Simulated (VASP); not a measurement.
Set up this calculation in VASP 6.6.1, as the native input.

* Task: single point
* Functional: PBE
* Potentials or basis: VASP PAW PBE potentials, release 64 (Ca_sv, Cl)
* Cutoff: 520 eV
* k mesh: 8 × 8 × 8
* Occupations: gaussian, width 0.05 eV
* Spin: no spin polarisation
* Dipole correction: no
* Further INCAR settings: ALGO = Normal; EDIFF = 1e-06; NBANDS = 19

The structure of CaCl2 lies in POSCAR:

```
CaCl2
1.0
    0.0000000000      3.4009354821      3.2648980628
    3.4009354821      0.0000000000      3.2648980628
    3.4009354821      3.4009354821      0.0000000000
Ca Cl
1 2
Direct
    0.0000000000      0.0000000000      0.0000000000
    0.2500000000      0.2500000000      0.2500000000
    0.7500000000      0.7500000000      0.7500000000
```

The cell comes from a database or a generator and needn't be the stable form of this composition.

These files were run (other wordings do the same):

INCAR

```
PREC     = Accurate       # precision mode
ENCUT    = 520            # plane-wave cutoff, eV
EDIFF    = 1E-6           # SCF threshold, eV
ISMEAR   = 0              # smearing method
SIGMA    = 0.05           # smearing width, eV
LREAL    = False          # projectors in reciprocal space
LASPH    = True           # aspherical terms in the spheres
NELM     = 100            # most SCF steps
ALGO     = Normal         # electronic algorithm
ISIF     = 2              # what is computed and relaxed
LWAVE    = False          # write WAVECAR
LCHARG   = True           # write CHGCAR
GGA      = PE             # functional
LELF     = True           # ELF
LVHAR    = True         
NBANDS   = 19             # bands
```

KPOINTS

```
Automatic mesh
0
Gamma
  8 8 8
```

Potentials or basis: VASP PAW PBE potentials, release 64 (Ca_sv, Cl).

Run with:

```bash
$ cat potpaw_PBE.64/Ca_sv/POTCAR potpaw_PBE.64/Cl/POTCAR > POTCAR
$ mpirun -np 1 vasp_std > vasp.out
```

It gave:

* Pressure: 0.7 GPa
* Band gap on the k mesh: 4.66 eV, indirect (least direct gap 4.67 eV)

Wall time 91 s on 1 thread of Intel(R) Xeon(R) Platinum 8259CL CPU @ 2.50GHz (Skylake/Cascade Lake), with other jobs on the host, peak memory 0.25 GiB.
